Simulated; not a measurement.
Geometry optimisation: input, command and trajectory.

```yaml
crystal:
  lattice:
    - [0.0, 2.6089619804, 2.6089619804]
    - [2.6089619804, 0.0, 2.6089619804]
    - [2.6089619804, 2.6089619804, 0.0]
  atoms:
    - { symbol: Sc, position: [0.5, 0.5, 0.5] }
    - { symbol: S, position: [0.0, 0.0, 0.0] }
basis:
  ecutwfc: 420
kpoints:
  mp_grid: { grid: [14, 14, 14] }
hamiltonian:
  xc: lda
scf:
  occupations: { method: gaussian, width: 0.1 }
output:
  forces: true
  stress: true
  eigenvalues: true
relax:
  adjacent_minimum: "off"
  f_tol: 0.005
  max_steps: 50
  cell: { stress_tol: 0.05 }
```

```bash
dft run input.yaml --threads 1 --pin off --max-ram 2560MiB --backend cpu --events-out ev --progress --plain --runs-dir out
```

Level of theory: DFT LDA, scalar-relativistic, plane waves, PAW.

Of 5 frames 4 are shown, positions in Å and forces in eV/Å; the SCF threshold varies from step to step. Steps run on the plane waves of an earlier cell, with a Pulay correction in the pressure. The basis is chosen afresh for the last frame, the zero of the energies, and at times for earlier ones too; energy and pressure step there, also at an unchanged geometry.

```xyz
2
Lattice="0.0000 2.6090 2.6090 2.6090 0.0000 2.6090 2.6090 2.6090 0.0000" Properties=species:S:1:pos:R:3:forces:R:3 pbc="T T T" step=1 free_energy_over_end_meV_per_atom=28.00 pressure_GPa=-7.09
Sc    2.6090    2.6090    2.6090    0.0000    0.0000    0.0000
S     0.0000    0.0000    0.0000    0.0000    0.0000    0.0000
2
Lattice="0.0000 2.5388 2.5388 2.5388 0.0000 2.5388 2.5388 2.5388 0.0000" Properties=species:S:1:pos:R:3:forces:R:3 pbc="T T T" step=2 free_energy_over_end_meV_per_atom=0.87 pressure_GPa=1.52
Sc    2.5388    2.5388    2.5388    0.0000    0.0000    0.0000
S     0.0000    0.0000    0.0000    0.0000    0.0000    0.0000
2
Lattice="0.0000 2.5506 2.5506 2.5506 0.0000 2.5506 2.5506 2.5506 0.0000" Properties=species:S:1:pos:R:3:forces:R:3 pbc="T T T" step=3 free_energy_over_end_meV_per_atom=-0.06 pressure_GPa=-0.17
Sc    2.5506    2.5506    2.5506    0.0000    0.0000    0.0000
S     0.0000    0.0000    0.0000    0.0000    0.0000    0.0000
2
Lattice="0.0000 2.5494 2.5494 2.5494 0.0000 2.5494 2.5494 2.5494 0.0000" Properties=species:S:1:pos:R:3:forces:R:3 pbc="T T T" step=5 free_energy_over_end_meV_per_atom=0.00 pressure_GPa=-0.01
Sc    2.5494    2.5494    2.5494    0.0000    0.0000    0.0000
S     0.0000    0.0000    0.0000    0.0000    0.0000    0.0000
```

It took 15 s on 1 thread of Arm Neoverse V2, with other jobs on the host, peak memory 0.34 GiB.

Spin polarisation was left out, and a magnetic state may lie lower.